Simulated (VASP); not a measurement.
Input of a VASP 6.6.1 run:

The input INCAR:

```
SYSTEM = HgSe
  PREC = Accurate
  ENCUT = 520
  EDIFF = 1E-7
  ISMEAR = -1
  SIGMA = 0.01
  LREAL = .FALSE.
  LASPH = .TRUE.
  NELM = 150
  ALGO = Fast
  ISIF = 2
  LWAVE = .FALSE.
  LCHARG = .TRUE.
  MAGMOM = 0 0 0 0 0 0
  LORBIT = 11
  LSORBIT = .TRUE.
  GGA_COMPAT = .FALSE.
  LORBMOM = .TRUE.
  GGA = PE
  LVHAR = .TRUE.
  NBANDS = 30
```

File KPOINTS:

```
regular mesh
0
G
  8 8 8
  0 0 0
```

File POSCAR:

```
HgSe
1.0
    0.0000000000      3.0360000000      3.0360000000
    3.0360000000      0.0000000000      3.0360000000
    3.0360000000      3.0360000000      0.0000000000
Hg Se
1 1
Direct
    0.0000000000      0.0000000000      0.0000000000
    0.7500000000      0.7500000000      0.7500000000
```

Potentials or basis: VASP PAW PBE potentials, release 64 (Hg, Se).

Command:

```bash
$ cat potpaw_PBE.64/Hg/POTCAR potpaw_PBE.64/Se/POTCAR > POTCAR
$ mpirun -np 1 vasp_ncl > vasp.out
```

(1) What does it give for the pressure?

(2) Estimate the net moment.

Results:

(1) 4.8 GPa.

(2) 0.00 μB per cell.

Timing: the PBE single point with spin-orbit coupling behind this (2 atoms in its input) took 2.1 min of wall time on one MPI rank of Intel Xeon Platinum 8488C (Sapphire Rapids). The host was shared, so the time is rough.
